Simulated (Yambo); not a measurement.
# HgS: optical spectrum with PBEsol

HgS:

```
Hg S
1.0
     0.00000    2.79076    2.79076
     2.79076    0.00000    2.79076
     2.79076    2.79076    0.00000
Hg S
1 1
Direct
  0.00000 0.00000 0.00000
  0.50000 0.50000 0.50000
```

Measurements of this composition are mostly on another form, of space group No. 152.

```
Program                             : Yambo 5.3.0
Task                                : optical spectrum
Functional                          : PBEsol
Potentials or basis                 : PseudoDojo 0.4.1 SR PBEsol standard
Cutoff                              : 898 eV
Density cutoff                      : 3592 eV
k mesh                              : 4 × 4 × 4
Occupations                         : fermi-dirac, width 0.05 eV
Spin                                : no spin polarisation
k mesh of the self-consistent run   : 8 × 8 × 8
Direction of the field or of q to 0 : x
Broadening                          : 0.1 eV
Kernel                              : Hartree (RPA with local fields)
Top of the energy range             : 20 eV
Energy points                       : 200
Correction of the levels            : none
Bands in the response               : 38
Cutoff of the response matrix       : 3 Ry
```

The band gap on the k mesh, mean-field level is none (metal or under the smearing width).

Dielectric function (along the field direction of the input):
```csv
energy (eV),real part,imaginary part
0.30,16.94,0.11
0.80,18.06,0.35
1.31,20.81,0.82
1.81,27.55,2.24
2.31,53.62,15.39
2.81,-28.40,35.89
3.32,-22.73,29.28
3.82,-11.29,3.12
4.32,-0.11,3.15
4.82,-6.76,2.90
5.33,1.19,5.57
5.83,-2.90,2.28
6.33,1.58,6.76
6.83,-0.73,1.58
7.34,-0.46,0.90
7.84,0.48,6.30
8.34,-0.30,0.62
8.84,2.17,2.01
9.35,-0.86,2.97
9.85,-0.82,1.79
10.35,0.83,2.87
10.85,-1.32,1.82
11.36,-0.13,3.49
11.86,0.36,1.18
12.36,-0.55,1.66
12.86,0.37,1.38
13.37,0.09,1.93
13.87,-0.89,1.14
14.37,-0.34,0.52
14.87,-0.15,0.87
15.38,0.03,0.41
15.88,0.33,0.48
16.38,0.68,0.48
16.88,0.63,0.94
17.39,0.27,0.86
17.89,0.49,0.80
18.39,0.59,0.84
18.89,0.33,0.66
19.40,0.27,0.57
20.00,0.76,0.34
```

It took 53 s on 1 thread of Intel(R) Xeon(R) Platinum 8259CL CPU @ 2.50GHz (Skylake/Cascade Lake), on a shared host.

Caveat: the k mesh is coarse (spacing up to 0.49 Å⁻¹), so the values aren't converged; the intraband (Drude) term of the metal is left out; the ground state has no gap, which makes the many-body step unreliable; spectra need much finer meshes, so this one isn't converged; these spectra lack excitons. Spin-orbit coupling is left out, which matters for the levels of Hg.
